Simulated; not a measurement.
**SnH8N2F6: which input changes reach the field gradients?**

Cell: a Materials Project structure (computed, not necessarily an observed phase), atoms as given.

Space group P-3m1 (No. 164); a = 6.2864, c = 4.8407 Å, γ = 120.00°.

```csv
site,Wyckoff,site symmetry,x,y,z
Sn,1a,-3m.,0.0000,0.0000,0.0000
H2,2d,3m.,0.3333,0.6667,0.8468
H4,6i,.m.,0.5107,0.7553,0.5575
N,2d,3m.,0.3333,0.6667,0.6349
F,6i,.m.,0.3050,0.1525,0.7673
```

One atom of each set is listed.

Reference run. Computed with an electronic-structure code: DFT, PBE, plane waves and PAW, scalar-relativistic, 420 eV cutoff, Γ-centred 4×4×4 k-points, Fermi–Dirac smearing 0.02 eV.

It gives V_zz (10²¹ V/m²) F 12.28 (η 0.02), H2 3.24 (η 0.00), Sn 1.37 (η 0.00), among others. Each of these runs changes the input as listed (caps on SCF iterations aside):

A. scf.occupations: {method: fermi_dirac, width: 0.02} → {method: methfessel_paxton, width: 1.0}
B. basis.ecutrho_ratio: not typed → 9; kpoints.mp_grid.grid: [4, 4, 4] → [5, 5, 5]

(1) Which of these changes matter for the gradients?

Results:

(1) 

| run | F V_zz (η) | H2 V_zz (η) | Sn V_zz (η) | largest change of a gradient tensor, all atoms | note |
| --- | --- | --- | --- | --- | --- |
| A | 12.28 (0.02) | 3.24 (0.00) | 1.37 (0.00) | 0.00 | converged |
| B | 12.30 (0.02) | 3.24 (0.00) | 1.37 (0.00) | 0.03 | converged |

Run B moves them most, on F (V_zz from 12.28 to 12.30). Run A holds a smearing of electronvolts, which doesn't reach the result here.

Run B changes basis.ecutrho_ratio, kpoints.mp_grid.grid together, so the table can't tell their shares apart.

On the reference run: Without spin–orbit coupling (the program notes it for Sn) the gradients can shift by some per cent, and by up to a factor of two, as the program warns. The lattice is static: at room temperature ammonium may turn and average the couplings of its hydrogen.

Timing: 3 timed runs behind this (inputs of 17 atoms) needed 10 to 17 s of wall time each, on one thread of Arm Neoverse V2. Launch command: `dft run input.yaml --threads 1 --pin off --max-ram 2560MiB --backend cpu --events-out ev --progress --plain --runs-dir out`. The hosts were shared, and the program was a development build.
